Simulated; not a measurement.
## MnSe

Level of theory: DFT, PBE, scalar-relativistic, collinear spin; plane waves to 420 eV with PAW datasets, 10×10×5 k-mesh, Gaussian smearing of 0.05 eV. The datasets are the program's generated set soft_2.

```
CELL_PARAMETERS angstrom
0.00000 2.70371 2.70371
2.70371 0.00000 2.70371
5.38837 5.38837 0.01906
ATOMIC_POSITIONS crystal
Mn 0.00000 0.00000 0.00000
Se 0.50000 0.50000 0.25000
Mn 0.00000 0.00000 0.50000
Se 0.50000 0.50000 0.75000
```

The chain of runs began from a cell as deposited in COD, expanded in volume. Of that entry: the entry's cell lengths or inner coordinates differ somewhat from later room-temperature determinations.

Magnetic state: antiferromagnetic, site spin moments Mn 4.16, -4.16 μB.

Question: Which orbitals make up the states within about 0.6 eV of each band edge?

Answer: Valence edge: Se 4p 56 %, Mn 3d 41 %. Conduction edge: Mn 3d 91 %. Shares are among the projected shells; the gap is 0.60 eV.

Density of states (tetrahedra, averaged over 0.4 eV; states/eV per cell of 4 atoms; energy in eV from the Fermi level; projections on Löwdin-orthogonalised atomic orbitals, summed over sites):

```
    E  total  Se 4p  Mn 3d up  Mn 3d down  Mn 4s  Se 4s
-6.85    0.0    0.0       0.0         0.0    0.0    0.0
-6.45    0.7    0.4       0.0         0.0    0.1    0.0
-6.05    1.9    1.3       0.1         0.1    0.3    0.0
-5.65    4.3    3.2       0.3         0.3    0.5    0.1
-5.25    1.9    1.3       0.2         0.2    0.2    0.1
-4.85    2.3    1.6       0.3         0.3    0.1    0.0
-4.45    4.2    2.3       0.9         0.9    0.1    0.0
-4.05    7.4    3.4       1.9         1.9    0.1    0.0
-3.65    3.7    1.8       0.9         0.9    0.0    0.0
-3.25    4.4    1.5       1.4         1.4    0.0    0.0
-2.85    7.9    1.2       3.3         3.3    0.1    0.0
-2.45    4.7    1.5       1.5         1.5    0.1    0.0
-2.05    1.7    0.8       0.4         0.4    0.0    0.0
-1.65    2.8    1.1       0.7         0.7    0.1    0.1
-1.25    5.3    2.3       1.4         1.4    0.1    0.1
-0.85    1.9    1.0       0.4         0.4    0.0    0.0
-0.45    0.1    0.1       0.0         0.0    0.0    0.0
-0.05    0.0    0.0       0.0         0.0    0.0    0.0
 0.35    1.7    0.0       0.7         0.7    0.0    0.0
 0.75    6.1    0.2       2.6         2.6    0.3    0.0
 1.15    8.8    0.4       3.9         3.9    0.3    0.1
 1.55    4.7    0.6       1.7         1.7    0.3    0.1
 1.95    3.5    0.7       1.2         1.2    0.2    0.0
 2.35    1.1    0.2       0.3         0.3    0.2    0.0
 2.75    0.7    0.1       0.1         0.1    0.3    0.0
 3.15    1.0    0.2       0.1         0.1    0.4    0.0
 3.55    1.5    0.2       0.1         0.1    0.5    0.0
 3.95    2.5    0.3       0.1         0.1    0.7    0.1
 4.35    2.4    0.3       0.1         0.1    0.7    0.1
 4.75    1.0    0.2       0.0         0.0    0.3    0.0
 5.15    1.5    0.1       0.0         0.0    0.2    0.0
 5.55    2.2    0.2       0.0         0.0    0.3    0.0
 5.95    2.4    0.1       0.0         0.0    0.2    0.0
```

The valence edge mixes anion p with metal states, so the bond is partly covalent and the gap isn't a plain transfer from Se to Mn.

Kohn–Sham gaps of semilocal functionals lie under measured ones, often by a third or more. The run wasn't fully tested for a lower electronic state. Site moments are of spin, integrated over atomic spheres.

A run of the calculation behind this (4 atoms in its input, 2 SCF iterations) took 51 s (wall time) on 4 threads of Arm Neoverse V2, with a peak memory of 1.9 GiB. Launch command: `dft run input.yaml --threads 4 --pin off --max-ram 7168MiB --backend cpu --events-out ev --progress --plain --runs-dir out`. The host was shared with other jobs. The program was a development build.
